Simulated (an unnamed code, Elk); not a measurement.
CuI: the valence top measured from core levels

```yaml
crystal:
  lattice:
    - [4.31000, 0.00000, 0.00000]
    - [-2.15500, 3.73257, 0.00000]
    - [0.00000, 0.00000, 7.09000]
  atoms:
    - { symbol: Cu, position: [0.33333, 0.66667, 0.00000] }
    - { symbol: Cu, position: [0.66667, 0.33333, 0.50000] }
    - { symbol: I, position: [0.33333, 0.66667, 0.38500] }
    - { symbol: I, position: [0.66667, 0.33333, 0.88500] }
```

Atom numbers follow the list: Cu1, Cu2, I3, I4.

The cell is COD entry 9008867, as deposited and not checked against the literature; nothing was relaxed.

Method: Elk 11.2.3 with local patches, DFT, PBE, all-electron APW+lo, Dirac cores, scalar-relativistic bands.

Settings: a Γ-centred 9×9×5 k mesh, Fermi–Dirac smearing of 0.0544 eV, R·Kmax = 8 on the mean sphere radius, lmax = 10, no spin polarisation; the unnamed code's LAPW agrees with Elk's plain run of this crystal within 0.15 eV in the gap (where the two part, Elk's levels and gaps are left out).

The cell is scaled evenly. Fractional coordinates are held (clamped ions).

Sphere radii are held at Cu 2.18, I 2.37 bohr; cores are solved by the Dirac equation on point nuclei.

Only quantities that a quadratic follows smoothly over the whole series are listed; rougher ones are left out.

```tsv
ln(V/Vcell)	Cu 3s below the valence top (eV)	I 4p3/2 below the valence top (eV)
-0.0619	111.688	119.743
-0.0408	111.600	119.693
-0.0202	111.517	119.645
-0.0101	111.478	119.622
0.0000	111.439	119.598
0.0198	111.366	119.554
0.0392	111.296	119.511
0.0583	111.231	119.470
```

Task: Fit the series: how does the valence top move against each core level?

Result: Least-squares fits y = p0 + p1 x + p2 x² to the rows give Cu 3s below the valence top (eV): p1 = -3.79, p2 = 3.7; I 4p3/2 below the valence top (eV): p1 = -2.27, p2 = 1.1. Were the core levels fixed on an absolute scale, p1 would be the deformation potential of the valence top; they shift too, and differently on each atom.

Task: One run, at ln(V/Vcell) = 0.0100, is withheld. Predict its row.

Result: The fits give 111.402, 119.576; the run gave 111.402, 119.576.

Wall times with 4 atoms in the input: unnamed code, 6.3 min, on one thread of Arm Neoverse / Intel Xeon processors (where recorded). Some hosts were shared with other jobs. The unnamed code was a development build.
